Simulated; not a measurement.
## Does relaxation matter for the field gradients of MoS2 with Se replacing S?

Start: a supercell of MoS2 (space group P6_3/mmc) built from a COD entry, with all atoms left at the host's positions.

```yaml
crystal:
  lattice:
    - [9.50700, 0.00000, 0.00000]
    - [-3.16900, 5.48887, 0.00000]
    - [0.00000, 0.00000, 12.32400]
  atoms:
    - { symbol: Mo, position: [0.11111, 0.33333, 0.25000] }
    - { symbol: Mo, position: [0.11111, 0.83333, 0.25000] }
    - { symbol: Mo, position: [0.44444, 0.33333, 0.25000] }
    - { symbol: Mo, position: [0.44444, 0.83333, 0.25000] }
    - { symbol: Mo, position: [0.77778, 0.33333, 0.25000] }
    - { symbol: Mo, position: [0.77778, 0.83333, 0.25000] }
    - { symbol: Mo, position: [0.22222, 0.16667, 0.75000] }
    - { symbol: Mo, position: [0.22222, 0.66667, 0.75000] }
    - { symbol: Mo, position: [0.55556, 0.16667, 0.75000] }
    - { symbol: Mo, position: [0.55556, 0.66667, 0.75000] }
    - { symbol: Mo, position: [0.88889, 0.16667, 0.75000] }
    - { symbol: Mo, position: [0.88889, 0.66667, 0.75000] }
    - { symbol: Se, position: [0.11111, 0.33333, 0.62300] }
    - { symbol: S, position: [0.11111, 0.83333, 0.62300] }
    - { symbol: S, position: [0.44444, 0.33333, 0.62300] }
    - { symbol: S, position: [0.44444, 0.83333, 0.62300] }
    - { symbol: S, position: [0.77778, 0.33333, 0.62300] }
    - { symbol: S, position: [0.77778, 0.83333, 0.62300] }
    - { symbol: S, position: [0.22222, 0.16667, 0.12300] }
    - { symbol: S, position: [0.22222, 0.66667, 0.12300] }
    - { symbol: S, position: [0.55556, 0.16667, 0.12300] }
    - { symbol: S, position: [0.55556, 0.66667, 0.12300] }
    - { symbol: S, position: [0.88889, 0.16667, 0.12300] }
    - { symbol: S, position: [0.88889, 0.66667, 0.12300] }
    - { symbol: S, position: [0.11111, 0.33333, 0.87700] }
    - { symbol: S, position: [0.11111, 0.83333, 0.87700] }
    - { symbol: S, position: [0.44444, 0.33333, 0.87700] }
    - { symbol: S, position: [0.44444, 0.83333, 0.87700] }
    - { symbol: S, position: [0.77778, 0.33333, 0.87700] }
    - { symbol: S, position: [0.77778, 0.83333, 0.87700] }
    - { symbol: S, position: [0.22222, 0.16667, 0.37700] }
    - { symbol: S, position: [0.22222, 0.66667, 0.37700] }
    - { symbol: S, position: [0.55556, 0.16667, 0.37700] }
    - { symbol: S, position: [0.55556, 0.66667, 0.37700] }
    - { symbol: S, position: [0.88889, 0.16667, 0.37700] }
    - { symbol: S, position: [0.88889, 0.66667, 0.37700] }
```

Atom numbers follow the list; atoms alike are taken as one site, whose name carries the number of the first.

Computed with an electronic-structure code: DFT, PBE, plane waves and PAW, scalar-relativistic, 420 eV cutoff, Γ-centred 3×4×2 k-points, Fermi–Dirac smearing 0.01 eV.

The largest force at the start is 2.9 eV/Å. Relaxing the ions at fixed cell moves them by 0.144 Å at most (atom 13, Se) and 0.029 Å rms.

```tsv
site	atom	moved (Å)	first shell before	first shell after	V_zz before (10²¹ V/m²)	η before
Mo2	2	0.010	6 S at 2.41 Å	6 S at 2.40–2.41 Å	-7.53	0.00
Mo7	7	0.022	5 S at 2.41 Å, 1 Se at 2.41 Å	5 S at 2.40 Å, 1 Se at 2.53 Å	-8.02	0.04
Mo8	8	0.022	5 S at 2.41 Å, 1 Se at 2.41 Å	5 S at 2.40 Å, 1 Se at 2.53 Å	-8.03	0.04
Mo9	9	0.026	6 S at 2.41 Å	6 S at 2.40–2.41 Å	-7.53	0.02
Mo10	10	0.022	6 S at 2.41 Å	6 S at 2.40–2.41 Å	-7.48	0.01
Mo11	11	0.023	5 S at 2.41 Å, 1 Se at 2.41 Å	5 S at 2.40 Å, 1 Se at 2.53 Å	-8.01	0.04
Se	13	0.144	3 Mo at 2.41 Å	3 Mo at 2.53 Å	-13.09	0.00
S25	25	0.015	3 Mo at 2.41 Å	3 Mo at 2.40 Å	-5.06	0.00
S26	26	0.016	3 Mo at 2.41 Å	3 Mo at 2.40–2.41 Å	-5.11	0.07
S27	27	0.020	3 Mo at 2.41 Å	3 Mo at 2.40–2.41 Å	-5.20	0.05
```

Question: How do the gradients change?

Answer: 

```tsv
site	atom	V_zz after	η after	change of V_zz
Mo2	2	-7.63	0.00	-0.10
Mo7	7	-7.33	0.06	+0.69
Mo8	8	-7.32	0.06	+0.71
Mo9	9	-7.60	0.05	-0.07
Mo10	10	-7.54	0.07	-0.06
Mo11	11	-7.30	0.06	+0.71
Se	13	-8.11	0.01	+4.98
S25	25	-5.46	0.01	-0.40
S26	26	-5.12	0.10	-0.01
S27	27	-5.16	0.05	+0.04
```

The largest change of V_zz is on Se, from -13.09 to -8.11. In per cent, |V_zz| changes by -9 to +1 on Mo, -38 on Se, -1 to +8 on S (all sites that start above 0.5). On S26 V_xx and V_yy change places (or their axes turn by over 50°), so the two values of η hide a larger change. The table leaves out 21 of the 31 sites, with |V_zz| up to 7.65; their tensors move by 0.28 at most along any direction. The statements above cover all sites. The host's own positions weren't relaxed first, so part of the change far from the defect can be the host's relaxation.

The defect repeats with the cell of 36 atoms, so it feels its images: sites between two images don't show the values beside a lone defect, and zeros or small values of η there can come from the images' arrangement. Mo and S carry a gradient in the pure host already, so the values there aren't the defect's effect alone. The shape of the repeated cell lowers the symmetry of the defect's site from 3m to 1, so η and the spread among like neighbours partly reflect the cell. Without spin–orbit coupling (the program notes it for Mo) the gradients can shift by some per cent, and by up to a factor of two as the program warns.
Before: The neighbours have not yet relaxed around the defect (largest force 2.9 eV/Å), and relaxing can change the values around it severalfold.

Time and hardware: of two timed runs behind this (inputs of 36 atoms), the shorter needed 79 s of wall time and the longer 4.3 min, on 4 threads of Arm Neoverse V2. Launch command: `dft run input.yaml --threads 4 --pin off --max-ram 8192MiB --backend cpu --events-out ev --progress --plain --runs-dir out`. The machines were shared with other jobs. The program was a development build.
